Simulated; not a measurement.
A crystal relaxed with r2SCAN has space group R3m:H (No. 160) and a = 4.610 Å, c = 22.501 Å.

```csv
atom,site,x,y,z
Mg,3a,0.3333,0.6667,0.1658
Cd,3a,0.0000,0.0000,0.0005
Xx,3a,0.0000,0.0000,0.1267
Xx,3a,0.3333,0.6667,0.2903
```

The r2SCAN gap is direct at Γ: 1.84 eV. The HSE06 gap is direct at Γ: 2.17 eV. The PBE gap is direct at Γ: 1.31 eV. Meshes: r2SCAN 6×6×6, HSE06 4×4×4, PBE 6×6×6.

Q: Which element is Xx?
A. S
B. O
C. Se
D. Te

A: D. Xx is Te: MgCdTe2 (R3m) from a database of computed structures. Mg has 4 Te at 2.80 Å; Cd has 4 Te at 2.84 Å; Te has 3 Mg at 2.80 Å and 1 Cd at 2.84 Å; Te has 1 Mg at 2.80 Å and 3 Cd at 2.84 Å.

No spin polarisation and no zero-point or thermal motion.

Spin-orbit coupling is left out, which matters wherever the heavy atoms make up the band edges.

Timing: 7 timed runs behind this needed 4 s to 1.7 min of wall time each (median 32 s), on 2 threads of Intel Xeon 6975P-C (Granite Rapids) or Intel Xeon Platinum 8259CL (Skylake/Cascade Lake). Shared hosts; development build.
